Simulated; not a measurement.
LiIn: strain and displacement

```xyz
4
Lattice="0.0000 3.3930 3.3930 3.3930 0.0000 3.3930 3.3930 3.3930 0.0000" Properties=species:S:1:pos:R:3 pbc="T T T"
Li    0.0000    0.0000    0.0000
Li    1.6965    1.6965    1.6965
In    3.3930    3.3930    3.3930
In    5.0895    5.0895    5.0895
```

Atoms are numbered in the order listed.

The cell is COD entry 1539527, as deposited and not checked against the literature; nothing was relaxed. It is an old determination, and later ones may differ.

No spin–orbit coupling, which matters for the heavy atoms here.

The calculation used DFT, PBE, all-electron PAW with datasets made for the crystal, scalar-relativistic.

The runs use a Γ-centred 9×9×9 k mesh, Fermi–Dirac smearing of 0.03 eV, cutoff 240 eV (chosen by the program for this cell), no spin polarisation.

The unchanged cell is at 1.84 GPa.

In a metal, stresses and small energies carry noise from the k mesh.

x, y and z are the Cartesian axes of the cell as listed; fractional coordinates follow a strain, and an engineering shear is twice the off-diagonal strain component.

Problem. With this change (equal xy, yz and zx engineering shear strains of -1.5 %), what becomes of the energy and stress and forces?

Solution. Energy change +1 meV/atom; stress change (xx, yy, zz, yz, xz, xy) 0.04, 0.04, 0.04, 0.44, 0.44, 0.44 GPa, compression positive; change of the force on In4 (0.055, 0.055, 0.055) eV/Å.

With xy engineering shear strain of +2 %: energy change under 1 meV/atom; stress change (xx, yy, zz, yz, xz, xy) 0.09, 0.09, -0.11, 0.00, 0.00, -0.54 GPa, compression positive; change of the force on In3 (0.000, 0.000, 0.069) eV/Å.

Problem. With this change (atom 1 (Li) moved by (0.0300, 0.0000, 0.0000) Å), what becomes of the energy and stress and forces?

Solution. Energy change under 1 meV/atom; stress change (xx, yy, zz, yz, xz, xy) 0.00, 0.00, 0.00, -0.02, 0.00, 0.00 GPa, compression positive; change of the force on Li1 (-0.043, 0.000, 0.000) eV/Å.

Problem. What force constant does this one finite step give for Li1 along its displacement (all its periodic images move with it)?

Solution. k = −ΔF·u/|u|² = 1.45 eV/Å², so the force pulls the atom back.

Time and hardware: 4 timed runs behind this (inputs of 4 atoms) needed 14 to 32 s of wall time each, on one thread of Intel Xeon at 2.7 GHz (where recorded). Launch command of the longest: `dft run input.yaml --threads 1 --pin off --max-ram 4096MiB --backend cpu --events-out ev --progress --plain --runs-dir out`. Some hosts were shared with other jobs. The program was a development build.
